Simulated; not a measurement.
VInO4: ¹⁷O NMR of the central transition

Cell: a structure deposited in the COD whose atoms were relaxed with PBE, the cell held.

```cif
data_VInO4
_symmetry_space_group_name_H-M 'Cmcm'
_symmetry_Int_Tables_number 63
_cell_length_a 5.7650
_cell_length_b 8.5420
_cell_length_c 6.5920
_cell_angle_alpha 90.000
_cell_angle_beta 90.000
_cell_angle_gamma 90.000
loop_
_atom_site_label
_atom_site_type_symbol
_atom_site_symmetry_multiplicity
_atom_site_Wyckoff_symbol
_atom_site_fract_x
_atom_site_fract_y
_atom_site_fract_z
V V 4 c 0.5000 0.8612 0.2500
In In 4 a 0.0000 0.0000 0.0000
O5 O 8 f 0.5000 0.7502 0.0423
O9 O 8 g 0.7553 0.9784 0.2500
```

One atom of each set is listed; the run and its k-mesh use a cell of 12 atoms with edges of 5.15, 5.15, 6.59 Å.

Computed with an electronic-structure code: DFT, PBE, plane waves and PAW, scalar-relativistic, 420 eV cutoff, Γ-centred 5×5×4 k-points, Fermi–Dirac smearing 0.02 eV.

¹⁷O has I = 5/2 and Q = -25.58 mb (Pyykkö 2018); at 9.4 T its Larmor frequency is ν₀ = 54.3 MHz. Only the quadrupole interaction is simulated: positions count from each site's isotropic chemical shift, and J coupling is left out, as are shift anisotropy and dipolar coupling, which fast spinning averages.

(1) What does the ¹⁷O spectrum (fast magic-angle spinning) show for each site?

Answers

(1) 

```
site                                first shell  C_Q (MHz)     η  P_Q (MHz)  δ_QIS (ppm)  breadth (kHz)
  O5  1 V at 1.67 Å, 1 In at 2.15 Å, angle 132°      -1.90  0.02       1.90        -7.32          0.856
  O9              1 V at 1.78 Å, 2 In at 2.18 Å       3.19  0.31       3.24        -21.4           2.66
```

δ_QIS = −(ν_Q²/30ν₀²)[I(I+1) − 3/4](1 + η²/3) × 10⁶ ppm with ν_Q = 3|C_Q|/[2I(2I−1)]; it falls as 1/B₀² in ppm, and the breadth as 1/B₀ in kHz.

At O5 V_zz runs parallel to the line that joins its two neighbours (within 11°). At O9 V_zz stands upright on the plane through its three neighbours (within 2°).

Without spin–orbit coupling (the program notes it for In) the gradients can shift by some per cent, and by up to a factor of two, as the program warns.

The relaxation (5 steps) took 62 s of wall time (62 s of CPU time) and 0.66 GiB at its peak, on 1 thread of Intel Xeon Platinum 8259CL CPU @ 2.50GHz (Skylake/Cascade Lake) (x86_64; 32 cores open to the job, memory cap 2.5 GiB, no GPU), a shared host with a load of 0.4 a core.
